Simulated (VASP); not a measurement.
Set up this calculation in VASP 6.6.1, as the native input.

| Quantity | Value |
| --- | --- |
| Task | single point |
| Functional | PBEsol |
| Potentials or basis | VASP PAW PBE potentials, release 64 (Be, Te) |
| Cutoff | 520 eV |
| k mesh | 9 × 9 × 8 |
| Occupations | gaussian, width 0.02 eV |
| Spin | no spin polarisation |
| Dipole correction | no |
| Further INCAR settings | ALGO = Fast; EDIFF = 1e-06; NBANDS = 11; ISYM = 0 |

The structure of BeTe lies in POSCAR:

```
BeTe
1.0
    3.8455650103      0.0000000037      0.0002222206
   -1.9227825019      3.3303569927     -0.0002222206
    1.9229764513     -1.1102309718      3.2779316655
Be Te
1 1
Direct
   -0.0019627146      0.0019627146      0.0058700994
    0.7519627146      0.2480372854      0.7441299006
```

The input as run:

INCAR

```
ALGO     = Fast           # electronic algorithm
EDIFF    = 1E-6           # SCF threshold, eV
ENCUT    = 520            # plane-wave cutoff, eV
GGA      = PS             # functional
ISIF     = 2              # what is computed and relaxed
ISMEAR   = 0              # smearing method
ISYM     = 0            
LASPH    = T              # aspherical terms in the spheres
LCHARG   = F              # write CHGCAR
LREAL    = F              # projectors in reciprocal space
LWAVE    = F              # write WAVECAR
NBANDS   = 11             # bands
NELM     = 100            # most SCF steps
PREC     = Accurate       # precision mode
SIGMA    = 0.02           # smearing width, eV
```

KPOINTS

```
k-points
0
Gamma
  9 9 8
```

Potentials or basis: VASP PAW PBE potentials, release 64 (Be, Te).

Launch:

```console
$ cat potpaw_PBE.64/Be/POTCAR potpaw_PBE.64/Te/POTCAR > POTCAR
$ mpirun -np 1 vasp_std > vasp.out
```

It gave:

```
Pressure               : 3.5 GPa
Largest force          : 0.006 eV/Å
Band gap on the k mesh : 1.55 eV, indirect (least direct gap 2.97 eV)
```

Caveat: the PAW data sets were made with another functional, which shifts forces and pressure a little; spin-orbit coupling is left out, which moves the levels of the heavy elements; an odd mesh through Γ misses points on the zone boundary, where band edges often lie.

Wall time 58 s on 1 thread of Intel(R) Xeon(R) 6975P-C (Granite Rapids), with other jobs on the host, peak memory 0.29 GiB.
